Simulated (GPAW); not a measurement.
Zn:

```
CELL_PARAMETERS angstrom
-1.56904 1.56904 1.56904
1.56904 -1.56904 1.56904
1.56904 1.56904 -1.56904
ATOMIC_POSITIONS crystal
Zn 0.00000 0.00000 0.00000
```

This isn't the form of Zn at room conditions, which is hcp.

- Program: GPAW 26.7.0
- Task: relaxation of cell and atoms
- Functional: PBEsol
- Potentials or basis: PAW data sets generated in the run's folder for this functional
- Cutoff: 600 eV
- Basis: pw
- k mesh: 12 × 12 × 12
- Occupations: fermi-dirac, width 0.05 eV
- Spin: no spin polarisation

At the start: pressure -5.4 GPa; volume 15.45 Å³/atom.

**Question.** Where does the relaxation end?

**Answer.** Over 4 steps the energy falls by 22.8 meV/atom and the volume is 14.24 Å³/atom (-7.8 %); space group Im-3m (No. 229, to 0.05 Å).

Step by step:
| step | energy change (eV) | largest force (eV/Å) | pressure (GPa) | volume (Å³) |
| --- | --- | --- | --- | --- |
| 1 | 0.0000 | 0.0000 | -5.42 | 15.45 |
| 2 | -0.0101 | 0.0000 | -4.21 | 15.11 |
| 3 | -0.0225 | 0.0000 | 0.90 | 14.07 |
| 4 | -0.0228 | 0.0000 | -0.13 | 14.24 |

Final structure:
```xyz
1
Lattice="-1.5269 1.5269 1.5269 1.5269 -1.5269 1.5269 1.5269 1.5269 -1.5269" Properties=species:S:1:pos:R:3 pbc="T T T"
Zn    0.0000    0.0000    0.0000
```

Caveat: the real-space grid changes only in steps as the cell moves.

The PBEsol cell relaxation behind this took 26 s on one thread of Arm Neoverse V2. The host was shared, so the time is rough.
